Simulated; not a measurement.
Runs of the program on GaN. The structure is hexagonal, space group P6_3mc (No. 186). Conventional cell: a = 3.180 Å, b = 3.180 Å, c = 5.166 Å, α = 90.00°, β = 90.00°, γ = 120.00°. Around Ga (site symmetry 3m) lie 4 N at 1.94 to 1.95 Å. Around N (site symmetry 3m) lie 4 Ga at 1.94 to 1.95 Å.

```csv
task,level,potentials or basis,cutoff (eV),basis error allowed,gap on the mesh (eV),pressure (GPa),V0 of scaled cells (Å³/atom),B0 (GPa),largest force (eV/Å)
band structure,PBE,"all-electron LAPW, scalar-relativistic",395,0.002 eV/atom,1.98,7.2,-,-,0.14
equation of state,PBE,"all-electron LAPW, scalar-relativistic",-,0.001 eV/atom,-,-,11.75,172,-
equation of state,PBEsol,"all-electron LAPW, scalar-relativistic",-,0.001 eV/atom,-,-,11.37,189,-
band structure,PBEsol,"all-electron LAPW, non-relativistic",395,0.002 eV/atom,(b),(a),-,-,0.15
equation of state,PBEsol,"all-electron LAPW, scalar-relativistic",-,0.002 eV/atom,-,-,11.37,189,-
single point,PBE,"all-electron LAPW, scalar-relativistic",428,0.001 eV/atom,1.98,7.2,-,-,0.14
band structure,r2SCAN,"all-electron LAPW, scalar-relativistic",395,0.002 eV/atom,2.40,1.2,-,-,0.14
band structure,PBEsol,"all-electron LAPW, inner shells corrected to Dirac's equation",395,0.002 eV/atom,1.92,1.0,-,-,0.13
band structure,PBEsol,all-electron PAW datasets made for the crystal,460,-,1.92,1.0,-,-,0.13
band structure,PBEsol,"all-electron LAPW, scalar-relativistic",395,0.002 eV/atom,1.92,1.0,-,-,0.13
band structure,LDA,"all-electron LAPW, scalar-relativistic",396,0.002 eV/atom,1.98,-4.3,-,-,0.13
single point,PBEsol,"all-electron LAPW, scalar-relativistic",428,0.001 eV/atom,1.92,1.0,-,-,0.13
```

Alike in all rows: no spin polarisation; cell as given; k mesh 10 × 10 × 5; smearing fermi-dirac 0.05 eV.

Fill in the values left out.

(a) 2.6; (b) 2.10.

Caveats: the cell was scaled at fixed shape and fractional positions, which overstates the stiffness of a crystal with free parameters, most of all of layers and chains (some runs); an odd mesh through Γ misses points on the zone boundary, where band edges often lie (some runs); relativity is left out, which matters for the heavier elements (some runs).

A k mesh can miss the band edges, and the runs leave out spin-orbit coupling on Ga.

Not every run made on this cell is shown here.

Cost: 12 timed runs behind this (inputs of 4 atoms) took 33 s to 5.5 min of wall time each (median 46 s), on 2 threads of various AMD EPYC, Arm Neoverse and Intel Xeon processors. Of these: PBE single point, 33 s; LDA band structure, 35 s; r2SCAN band structure, 39 s; PBEsol band structure (4 runs), 38 to 52 s each; PBEsol equation of state (2 runs), 2.6 to 5.4 min each; PBE equation of state, 5.5 min. This isn't a like-for-like benchmark. The hosts were shared, and the program was a development build.
